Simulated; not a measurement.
# Ta: pressure against volume

How stiff is Ta, and at what volume does the pressure vanish? The cell is scaled evenly, atoms carried along, and solved with LAPW, PAW and all-electron datasets made for the crystal.

Program: an electronic-structure code. Level of theory: DFT PBEsol, scalar-relativistic. These are calculated values, not measurements.

## 1. The starting structure

It takes space group Im-3m (No. 229, cubic). The conventional cell has a = 3.303 Å, b = 3.303 Å, c = 3.303 Å, α = 90.00°, β = 90.00°, γ = 90.00°. Around Ta (site symmetry m-3m) lie 8 Ta at 2.86 Å.

Structure file:

```
CELL_PARAMETERS angstrom
-1.65128 1.65128 1.65128
1.65128 -1.65128 1.65128
1.65128 1.65128 -1.65128
ATOMIC_POSITIONS crystal
Ta 0.00000 0.00000 0.00000
```

The cell is a deposited one (Crystallography Open Database entry 1541266); the temperature and pressure of the measurement aren't taken into account, and nothing was relaxed.

## 2. Volume × 0.9405, LAPW

The input, input.yaml:

```yaml
crystal:
  lattice:
    - [-1.6178577021, 1.6178577021, 1.6178577021]
    - [1.6178577021, -1.6178577021, 1.6178577021]
    - [1.6178577021, 1.6178577021, -1.6178577021]
  atoms:
    - { symbol: Ta, position: [0.0, 0.0, 0.0] }
kpoints:
  mp_grid: { grid: [17, 17, 17] }
scf:
  occupations: { method: fermi_dirac, width: 0.08 }
hamiltonian:
  xc: pbesol
  pseudopotentials: { kind: all_electron, lapw: { basis_error: 0.0005 } }
output:
  forces: true
  stress: true
  eigenvalues: true
```

On the command line:

```sh
> dft run input.yaml --threads 1 --pin off --max-ram 3072MiB --backend cpu --events-out ev --progress --plain --runs-dir out
```

## 3. Volume × 0.9405, PAW

input.yaml, as its differences from that of step 2:

```diff
@@ -13,3 +13,3 @@
   xc: pbesol
-  pseudopotentials: { kind: all_electron, lapw: { basis_error: 0.0005 } }
+  pseudopotentials: { kind: paw }
 output:
@@ -18 +18,2 @@
   eigenvalues: true
+  efg: { contact_densities: true }
```

## 4. Volume × 0.9405, crystal datasets

input.yaml, as its differences from that of step 3:

```diff
@@ -13,3 +13,3 @@
   xc: pbesol
-  pseudopotentials: { kind: paw }
+  pseudopotentials: { kind: all_electron, datasets: crystal }
 output:
```

## 5. Volume × 0.97, LAPW

The input, input.yaml:

```yaml
crystal:
  lattice:
    - [-1.6345992636, 1.6345992636, 1.6345992636]
    - [1.6345992636, -1.6345992636, 1.6345992636]
    - [1.6345992636, 1.6345992636, -1.6345992636]
  atoms:
    - { symbol: Ta, position: [0.0, 0.0, 0.0] }
kpoints:
  mp_grid: { grid: [17, 17, 17] }
scf:
  occupations: { method: fermi_dirac, width: 0.08 }
hamiltonian:
  xc: pbesol
  pseudopotentials: { kind: all_electron, lapw: { basis_error: 0.0005 } }
output:
  forces: true
  stress: true
  eigenvalues: true
```

## 6. Volume × 0.97, PAW

input.yaml, as its differences from that of step 5:

```diff
@@ -13,3 +13,3 @@
   xc: pbesol
-  pseudopotentials: { kind: all_electron, lapw: { basis_error: 0.0005 } }
+  pseudopotentials: { kind: paw }
 output:
@@ -18 +18,2 @@
   eigenvalues: true
+  efg: { contact_densities: true }
```

## 7. Volume × 1.03, LAPW

The input, input.yaml:

```yaml
crystal:
  lattice:
    - [-1.6676303703, 1.6676303703, 1.6676303703]
    - [1.6676303703, -1.6676303703, 1.6676303703]
    - [1.6676303703, 1.6676303703, -1.6676303703]
  atoms:
    - { symbol: Ta, position: [0.0, 0.0, 0.0] }
kpoints:
  mp_grid: { grid: [17, 17, 17] }
scf:
  occupations: { method: fermi_dirac, width: 0.08 }
hamiltonian:
  xc: pbesol
  pseudopotentials: { kind: all_electron, lapw: { basis_error: 0.0005 } }
output:
  forces: true
  stress: true
  eigenvalues: true
```

## 8. Volume × 1.03, PAW

input.yaml, as its differences from that of step 7:

```diff
@@ -13,3 +13,3 @@
   xc: pbesol
-  pseudopotentials: { kind: all_electron, lapw: { basis_error: 0.0005 } }
+  pseudopotentials: { kind: paw }
 output:
@@ -18 +18,2 @@
   eigenvalues: true
+  efg: { contact_densities: true }
```

## 9. Volume × 1.06, LAPW

The input, input.yaml:

```yaml
crystal:
  lattice:
    - [-1.6836662614, 1.6836662614, 1.6836662614]
    - [1.6836662614, -1.6836662614, 1.6836662614]
    - [1.6836662614, 1.6836662614, -1.6836662614]
  atoms:
    - { symbol: Ta, position: [0.0, 0.0, 0.0] }
kpoints:
  mp_grid: { grid: [17, 17, 17] }
scf:
  occupations: { method: fermi_dirac, width: 0.08 }
hamiltonian:
  xc: pbesol
  pseudopotentials: { kind: all_electron, lapw: { basis_error: 0.0005 } }
output:
  forces: true
  stress: true
  eigenvalues: true
```

## 10. Volume × 1.06, PAW

input.yaml, as its differences from that of step 9:

```diff
@@ -13,3 +13,3 @@
   xc: pbesol
-  pseudopotentials: { kind: all_electron, lapw: { basis_error: 0.0005 } }
+  pseudopotentials: { kind: paw }
 output:
@@ -18 +18,6 @@
   eigenvalues: true
+  efg: { contact_densities: true }
+  write_density: true
+  write_potential: true
+  elf: true
+  volumetric_format: npy
```

## 11. Volume × 1.06, crystal datasets

input.yaml, as its differences from that of step 10:

```diff
@@ -13,3 +13,3 @@
   xc: pbesol
-  pseudopotentials: { kind: paw }
+  pseudopotentials: { kind: all_electron, datasets: crystal }
 output:
@@ -19,5 +19 @@
   efg: { contact_densities: true }
-  write_density: true
-  write_potential: true
-  elf: true
-  volumetric_format: npy
```

(Steps that only read results are left out.)

Before running it: what results should come out? Wanted: equilibrium volume; bulk modulus (for each run or level that gives them).

**Answer**, as computed:

| quantity | value |
| --- | --- |
| equilibrium volume (LAPW) | 17.665 Å³/atom |
| bulk modulus (LAPW) | 207 GPa |
| its pressure derivative (LAPW) | 3.9 |
| equilibrium volume (PAW) | 17.675 Å³/atom |
| bulk modulus (PAW) | 209 GPa |
| its pressure derivative (PAW) | 3.9 |

**Reading.** A third-order Birch-Murnaghan fit to the LAPW pressures puts zero pressure at 17.67 Å³/atom, -1.9 % from the given cell, with a bulk modulus of 207 GPa. Measured bulk modulus of Ta: 194 GPa (quoted in “Pressure effects on the electronic structure and superconductivity of (TaNb)0.67(HfZrTi)0.33 high entropy alloy”, 2019, arxiv:1910.08312). This calculation gives 207 GPa (+6.9 %). The calculation is for a static lattice at 0 K; heat and zero-point motion mostly soften a crystal. PAW's volume lies +0.05 % and its modulus +0.9 % from LAPW's. No thermal or zero-point expansion is included. Spin-orbit coupling is left out, though the cell holds Ta; in elements this heavy it can shift bands and gaps by tenths of an eV.

**Sources of the measured values.**

“Pressure effects on the electronic structure and superconductivity of (TaNb)0.67(HfZrTi)0.33 high entropy alloy”, 2019, arxiv:1910.08312 quotes, for a bulk crystal of Ta: bulk modulus 194 GPa.

Time and hardware: 13 timed runs behind this needed 2.5 to 21 s of wall time each (median 17 s), on one thread of Intel Xeon Platinum 8488C (Sapphire Rapids). The hosts were shared, so the times are rough. The program was a development build.
